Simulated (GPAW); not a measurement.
# TiRu (Pm-3m) in GPAW: a series of runs

One crystal, TiRu, is run at these levels: PBEsol, PBE; tasks: single point.

Program: GPAW 26.7.0. These are calculated values, not measurements. Logs are shortened: lines on timing, memory, paths and dates and some standing lists are left out, and cuts for length are marked. The log counts tension as positive stress, the text compression.

**1. The crystal as given**

It takes space group Pm-3m (No. 221, cubic). The conventional cell has a = 3.067 Å, b = 3.067 Å, c = 3.067 Å, α = 90.00°, β = 90.00°, γ = 90.00°. Ru (site symmetry m-3m) is surrounded by 8 Ti at 2.66 Å. Around Ti (site symmetry m-3m) lie 8 Ru at 2.66 Å.

**2. Single point, PBEsol**

Input file run.py:

```python
from ase.dft.bandgap import bandgap
from ase.io import read, write
from ase.units import GPa
from gpaw import GPAW, PW, setup_paths

setup_paths.insert(0, '.')

atoms = read('POSCAR')

calc = GPAW(mode=PW(600),
            xc='PBEsol',
            kpts={'size': (9, 9, 9), 'gamma': True},
            occupations={'name': 'methfessel-paxton', 'order': 0, 'width': 0.02},
            nbands=27,
            convergence={'density': 1e-05, 'energy': 1e-05},
            maxiter=150,
            txt='gpaw.txt')
atoms.calc = calc
energy = atoms.get_potential_energy()
forces = atoms.get_forces()
stress = atoms.get_stress()
calc.write('gs.gpw')
write('result.traj', atoms)
print(f'Energy: {energy:.6f} eV')
print('Forces (eV/A):')
print(forces.round(4))
print('Stress (GPa):', (stress / GPa).round(3))
print('Fermi level:', round(calc.get_fermi_level(), 4), 'eV')
print(f'Gap: {bandgap(calc)[0]:.4f} eV, direct: {bandgap(calc, direct=True)[0]:.4f} eV')
```

Input file POSCAR:

```
TiRu
1.0
    3.0670000000      0.0000000000      0.0000000000
    0.0000000000      3.0670000000      0.0000000000
    0.0000000000      0.0000000000      3.0670000000
Ru Ti
1 1
Direct
    0.0000000000      0.0000000000      0.0000000000
    0.5000000000      0.5000000000      0.5000000000
```

Potentials or basis: PAW data sets generated in the run's folder for this functional, pw.

Run with:

```sh
$ gpaw-setup -f PBEsol Ru Ti
$ OMP_NUM_THREADS=1 python run.py
```

gpaw.txt:

```text
__  _  _
 | _ |_)|_||  |
 |__||  | ||/\| - 26.7.0

Input parameters:
  mode=PW(ecut=600.0),
  convergence={'density': 1e-05, 'energy': 1e-05},
  kpts=MonkhorstPack(size=(9, 9, 9), gamma=True),
  maxiter=150,
  nbands=27,
  occupations=Occupations(name='methfessel-paxton', order=0, width=0.02),
  xc=XC(name='PBEsol')

Diagonalizing LCAO Hamiltonian
Converting LCAO to pw mode
   .-------.
  /|       |
 * |       |
 | |  Ti   |
 | .-------.
 |/       /
 Ru------*

Atoms  # Å, Bohr magnetons
|   | symbol |        x |        y |        z |    initial magnetic moments |
|---|--------|----------|----------|----------|-----------------------------|
| 0 |     Ru | 0.000000 | 0.000000 | 0.000000 | ( 0.0000,  0.0000,  0.0000) |
| 1 |     Ti | 1.533500 | 1.533500 | 1.533500 | ( 0.0000,  0.0000,  0.0000) |

Unit cell  # Å
| periodic |        x |        y |        z |  lengths |    angles |
|----------|----------|----------|----------|----------|-----------|
|      yes | 3.067000 | 0.000000 | 0.000000 | 3.067000 | 90.000000 |
|      yes | 0.000000 | 3.067000 | 0.000000 | 3.067000 | 90.000000 |
|      yes | 0.000000 | 0.000000 | 3.067000 | 3.067000 | 90.000000 |

Number of symmetries: 48
Symmetry operations  # r_c * U_cc + t_c -> r_c
|    | kind |            matrix            |
|----|------|------------------------------|
|  0 |  E   |  1, 0, 0,  0, 1, 0,  0, 0, 1 |
|  1 |  σ   |  1, 0, 0,  0, 1, 0,  0, 0,-1 |
|  2 |  σ   |  1, 0, 0,  0, 0, 1,  0, 1, 0 |
|  3 |  C4  |  1, 0, 0,  0, 0, 1,  0,-1, 0 |
|  4 |  C4  |  1, 0, 0,  0, 0,-1,  0, 1, 0 |
|  5 |  σ   |  1, 0, 0,  0, 0,-1,  0,-1, 0 |
|  6 |  σ   |  1, 0, 0,  0,-1, 0,  0, 0, 1 |
|  7 |  C2  |  1, 0, 0,  0,-1, 0,  0, 0,-1 |
|  8 |  σ   |  0, 1, 0,  1, 0, 0,  0, 0, 1 |
|  9 |  C2  |  0, 1, 0,  1, 0, 0,  0, 0,-1 |
| 10 |  C3  |  0, 1, 0,  0, 0, 1,  1, 0, 0 |
| 11 |  S6  |  0, 1, 0,  0, 0, 1, -1, 0, 0 |
| 12 |  S6  |  0, 1, 0,  0, 0,-1,  1, 0, 0 |
| 13 |  C3  |  0, 1, 0,  0, 0,-1, -1, 0, 0 |
| 14 |  C4  |  0, 1, 0, -1, 0, 0,  0, 0, 1 |
| 15 |  S4  |  0, 1, 0, -1, 0, 0,  0, 0,-1 |
| 16 |  C3  |  0, 0, 1,  1, 0, 0,  0, 1, 0 |
| 17 |  S6  |  0, 0, 1,  1, 0, 0,  0,-1, 0 |
| 18 |  σ   |  0, 0, 1,  0, 1, 0,  1, 0, 0 |
| 19 |  C4  |  0, 0, 1,  0, 1, 0, -1, 0, 0 |
| 20 |  C2  |  0, 0, 1,  0,-1, 0,  1, 0, 0 |
| 21 |  S4  |  0, 0, 1,  0,-1, 0, -1, 0, 0 |
| 22 |  S6  |  0, 0, 1, -1, 0, 0,  0, 1, 0 |
| 23 |  C3  |  0, 0, 1, -1, 0, 0,  0,-1, 0 |
| 24 |  S6  |  0, 0,-1,  1, 0, 0,  0, 1, 0 |
| 25 |  C3  |  0, 0,-1,  1, 0, 0,  0,-1, 0 |
| 26 |  C4  |  0, 0,-1,  0, 1, 0,  1, 0, 0 |
| 27 |  σ   |  0, 0,-1,  0, 1, 0, -1, 0, 0 |
| 28 |  S4  |  0, 0,-1,  0,-1, 0,  1, 0, 0 |
| 29 |  C2  |  0, 0,-1,  0,-1, 0, -1, 0, 0 |
| 30 |  C3  |  0, 0,-1, -1, 0, 0,  0, 1, 0 |
| 31 |  S6  |  0, 0,-1, -1, 0, 0,  0,-1, 0 |
| 32 |  C4  |  0,-1, 0,  1, 0, 0,  0, 0, 1 |
| 33 |  S4  |  0,-1, 0,  1, 0, 0,  0, 0,-1 |
| 34 |  S6  |  0,-1, 0,  0, 0, 1,  1, 0, 0 |
| 35 |  C3  |  0,-1, 0,  0, 0, 1, -1, 0, 0 |
| 36 |  C3  |  0,-1, 0,  0, 0,-1,  1, 0, 0 |
| 37 |  S6  |  0,-1, 0,  0, 0,-1, -1, 0, 0 |
| 38 |  σ   |  0,-1, 0, -1, 0, 0,  0, 0, 1 |
| 39 |  C2  |  0,-1, 0, -1, 0, 0,  0, 0,-1 |
| 40 |  σ   | -1, 0, 0,  0, 1, 0,  0, 0, 1 |
| 41 |  C2  | -1, 0, 0,  0, 1, 0,  0, 0,-1 |
| 42 |  C2  | -1, 0, 0,  0, 0, 1,  0, 1, 0 |
| 43 |  S4  | -1, 0, 0,  0, 0, 1,  0,-1, 0 |
| 44 |  S4  | -1, 0, 0,  0, 0,-1,  0, 1, 0 |
| 45 |  C2  | -1, 0, 0,  0, 0,-1,  0,-1, 0 |
| 46 |  C2  | -1, 0, 0,  0,-1, 0,  0, 0, 1 |
| 47 |  i   | -1, 0, 0,  0,-1, 0,  0, 0,-1 |

BZ-sampling:
  Number of BZ points: 729
  Number of IBZ points: 35

  Monkhorst-Pack size: [9, 9, 9]
  Monkhorst-Pack shift: [0, 0, 0]

K-points  # in reciprocal-cell coordinates
|     |                                coordinates |     weight |
|-----|--------------------------------------------|------------|
|   0 | (  0.00000000,   0.00000000,   0.00000000) | 0.00137174 |
|   1 | (  0.11111111,   0.00000000,   0.00000000) | 0.00823045 |
|   2 | (  0.11111111,   0.11111111,   0.00000000) | 0.01646091 |
|   3 | (  0.11111111,   0.11111111,   0.11111111) | 0.01097394 |
|   4 | (  0.22222222,   0.00000000,   0.00000000) | 0.00823045 |
|   5 | (  0.22222222,   0.11111111,   0.00000000) | 0.03292181 |
|   6 | (  0.22222222,   0.11111111,   0.11111111) | 0.03292181 |
|   7 | (  0.22222222,   0.22222222,   0.00000000) | 0.01646091 |
|   8 | (  0.22222222,   0.22222222,   0.11111111) | 0.03292181 |
|   9 | (  0.22222222,   0.22222222,   0.22222222) | 0.01097394 |
| ... |                                            |            |
|  34 | (  0.44444444,   0.44444444,   0.44444444) | 0.01097394 |

Plane wave coefficients: 977
Cutoff: 600.0 eV

Spin-components: 1 (collinear spins)
Bands:           27
Projectors:      12
Spin-degeneracy: 2
Datatype:        complex128

Parallelization:
  kpt:    1
  domain: 1
  band:   1

Density:
  Valence electrons: 28.0
  Components: 1
  Grid points: [18 18 18]
  Charge: 0.0  # |e|

Potential:
  Grid points: [18 18 18]

species:
  Ru:
    name:    Ruthenium
    Z:       44.0
    valence: 16
    core:    28
    charge:  0.0  # [|e|]
    compensation charges:
      type: gauss
      rc: 0.39  # [Å]
      lmax: 2
    cutoffs:
      filter: 2.16  # [Å]
      core: 1.30  # [Å]
    projectors
    | kind |    occ | energy [eV] | rcut [Å] |
    |------|--------|-------------|----------|
    |   4s |  2.000 |     -76.260 |    1.281 |
    |   5s |  1.000 |      -4.265 |    1.281 |
    |   4p |  6.000 |     -46.387 |    1.286 |
    |   5p |  0.000 |      -0.866 |    1.286 |
    |   4d |  7.000 |      -5.218 |    1.254 |
    |    d |        |      21.994 |    1.254 |

    Using partial waves for Ru as LCAO basis

  Ti:
    name:    Titanium
    Z:       22.0
    valence: 12
    core:    10
    charge:  0.0  # [|e|]
    compensation charges:
      type: gauss
      rc: 0.38  # [Å]
      lmax: 2
    cutoffs:
      filter: 2.23  # [Å]
      core: 1.02  # [Å]
    projectors
    | kind |    occ | energy [eV] | rcut [Å] |
    |------|--------|-------------|----------|
    |   3s |  2.000 |     -62.441 |    1.270 |
    |   4s |  2.000 |      -4.477 |    1.270 |
    |   3p |  6.000 |     -38.776 |    1.058 |
    |   4p |  0.000 |      -1.449 |    1.058 |
    |   3d |  2.000 |      -4.275 |    1.058 |
    |    d |        |      22.937 |    1.058 |

    Using partial waves for Ti as LCAO basis

Reference energy: -146379.786394  # eV

eigensolver:
  PPCG
  Converge bands: occupied
  niter=2

density mixing:
  MSR1-Mixer
  Pratt-step length: 0.05
  Maximum mixing coefficient: 0.75
  Old densities: 10
  SVD Regularization: 0.005
  Good broyden scale: 1.0
  Trust region scale: 1.0
  Backstep threshold: 4.0
  History deletion threshold: 6.0
  Fourier metric: weight=20.0, sigma=0.015

occupation numbers:
  Methfessel-Paxton:
    width: 0.0200  # eV
    order: 0

poisson solver:
  ecut: 4800.0  # eV

xc functional:
  name: PBEsol with 2 nearest neighbor stencil

convergence criteria:
- Maximum integral of absolute [dens]ity change: 1e-05 electrons / valence electron
- Maximum [total energy] change in last 3 cyles: 1e-05 eV / valence electron
- Maximum integral of absolute [eigenst]ate change: 4e-08 eV^2 / valence electron
maximum number of iterations: 150

SCF iterations
|iter     | |      energy | eigst |  dens |
|---------|-|-------------|-------|-------|
|iter:   1| |  -20.717724 | +0.14 |       |
|iter:   2| |  -20.107119 | -2.40 | -1.03 |
|iter:   3| |  -19.244292 | -1.91 | -1.12 |
|iter:   4| |  -19.042060 | -2.17 | -1.44 |
|iter:   5| |  -19.041396 | -4.17 | -2.04 |
|iter:   6| |  -19.041449 | -3.75 | -2.24 |
|iter:   7| |  -19.041472c| -6.22 | -3.69 |
|iter:   8| |  -19.041477c| -6.91 | -3.79 |
|iter:   9| |  -19.041477c| -8.47c| -4.71 |
|iter:  10| |  -19.041477c| -9.00c| -5.33c|

Converged in 10 steps
Energy contributions relative to reference atoms: (reference = -146379.786394)

Energy contributions:
  Kinetic:           1.262855
  Coulomb:          -5.670635
  Zero:             -0.089006
  External:          0.000000
  Xc:              -14.544691
  Entropy:          -0.000000
  Spinorbit:         0.000000
  ----------------------------
  Free energy:     -19.041477
  Extrapolated:    -19.041477

dipole moment: (-10.735338, -10.735338, -10.735338)  # |e|*Ang

Fermi level: 11.476
Eigenvalues  # (at kpt = [0.000, 0.000, 0.000])
| band index |      eig [eV] | occ [0-2] |
|------------|---------------|-----------|
|          0 |       -61.084 |     2.000 |
|        ... |               |           |
|          6 |       -21.650 |     2.000 |
|          7 |       -21.650 |     2.000 |
|          8 |         4.279 |     2.000 |
|          9 |         6.556 |     2.000 |
|         10 |         6.556 |     2.000 |
|         11 |        10.023 |     2.000 |
[... 8 lines left out ...]
|         20 |        20.862 |     0.000 |
|         21 |        20.862 |     0.000 |
|        ... |               |           |
|         26 |        29.452 |     0.000 |

No gap
No difference between direct/indirect transitions

Forces  # eV/Ang
|        x |        y |        z |
|----------|----------|----------|
| -0.00000 | -0.00000 | -0.00000 |  # Ru   0
| -0.00000 | -0.00000 |  0.00000 |  # Ti   1

Stress tensor  # eV/Ang^3
|        x |        y |        z |
|----------|----------|----------|
| 0.027874 | 0.000000 | 0.000000 |
| 0.000000 | 0.027874 | 0.000000 |
| 0.000000 | 0.000000 | 0.027874 |

# Writing to gs.gpw (mode='')
```

Wall time 24 s (1 thread of Arm Neoverse V1, shared host); peak memory 0.16 GiB.

Results:

```
Free energy            : -19.0415 eV
Pressure               : -4.5 GPa
Band gap on the k mesh : none (metal or under the smearing width)
```

**3. Single point, PBE**

run.py: that of step 2 with these lines changed.

```diff
@@ -3,10 +3,8 @@
 from ase.units import GPa
-from gpaw import GPAW, PW, setup_paths
+from gpaw import GPAW, PW
 
-setup_paths.insert(0, '.')
-
-atoms = read('POSCAR')
+atoms = read('TiRu.xyz')
 
 calc = GPAW(mode=PW(600),
-            xc='PBEsol',
+            xc='PBE',
             kpts={'size': (9, 9, 9), 'gamma': True},
```

Input file TiRu.xyz:

```xyz
2
Lattice="3.0670000000 0.0000000000 0.0000000000 0.0000000000 3.0670000000 0.0000000000 0.0000000000 0.0000000000 3.0670000000" Properties=species:S:1:pos:R:3 pbc="T T T"
Ru     0.0000000000      0.0000000000      0.0000000000
Ti     1.5335000000      1.5335000000      1.5335000000
```

Potentials or basis: GPAW PAW data sets (gpaw-data 1.2.1), pw.

Run with:

```sh
$ OMP_NUM_THREADS=1 python run.py
```

Run time: 20 s. Hardware: 1 thread of Arm Neoverse V1, shared host; peak memory 0.16 GiB.

Results (log left out):

```
Free energy            : -17.5988 eV
Pressure               : 3.1 GPa
Band gap on the k mesh : none (metal or under the smearing width)
```

Levels at points of the mesh, in eV from the Fermi level:
```tsv
k point	band 12	band 13	band 14	band 15	band 16	band 17
(0.00, 0.00, 0.00)	-1.44	-1.44	-1.44	1.54	1.54	3.26
```
